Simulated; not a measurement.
**Strain response of ScF3**

Computed with DFT r2SCAN, scalar-relativistic, plane waves, PAW. Settings: 500 eV cutoff, 6×6×6 k-mesh, Gaussian smearing of 0.02 eV, no spin polarisation.

The relaxed crystal:

```
CELL_PARAMETERS angstrom
4.03031 0.00000 0.00000
0.00000 4.03031 0.00000
0.00000 0.00000 4.03031
ATOMIC_POSITIONS crystal
Sc 0.00000 0.00000 0.00000
F 0.50000 0.00000 0.00000
F 0.00000 0.50000 0.00000
F 0.00000 0.00000 0.50000
```

Deformation: uniaxial strain along a, with the lengths of b and c and the atoms relaxed and the angles held, all within the symmetry that the strain leaves. Energies are extrapolated to zero smearing. Gaps are generalised Kohn–Sham gaps over the whole zone.

```
strain (%)  ΔE (meV/atom) a (Å) b (Å) c (Å) gap (eV)
      -3.0           13.0  3.909  4.039  4.039      7.01
      -2.0            5.6  3.950  4.036  4.036      7.00
      -1.0            1.3  3.990  4.033  4.033      6.99
      +0.0            0.0  4.030  4.030  4.030      6.98
      +1.0            1.2  4.071  4.028  4.028      6.91
      +2.0            4.9  4.111  4.025  4.025      6.84
      +3.0           10.6  4.151  4.023  4.023      6.75
```

Task: What stiffness (1/V) d²E/dε² at zero strain does a cubic fit over all points give?

Result: A cubic fit gives (1/V) d²E/dε² = 257 GPa at zero strain (Young's modulus along this axis, angles held).

Task: How does the free axis b answer a small strain?

Result: Between the innermost points its strain is -0.07 times the applied one.

Task: How fast does the gap move with strain on either side?

Result: -10 meV per percent on the compressed side and -72 meV per percent on the stretched side; it is indirect at -1.0 %, indirect at zero and indirect at +1.0 %.

Cost: 14 of the runs behind this (inputs of 4 atoms) took 7.1 to 71 s of wall time each (median 28 s), on one thread of Arm Neoverse N1. Of these: r2SCAN single point, 7.1 s; r2SCAN cell relaxation (6 runs), 50 to 71 s each. Launch command: `dft run input.yaml --threads 1 --pin off --max-ram 2560MiB --backend cpu --events-out ev --progress --plain --runs-dir out`. Each time covers all that its run computed. The hosts were shared, and the program was a development build.
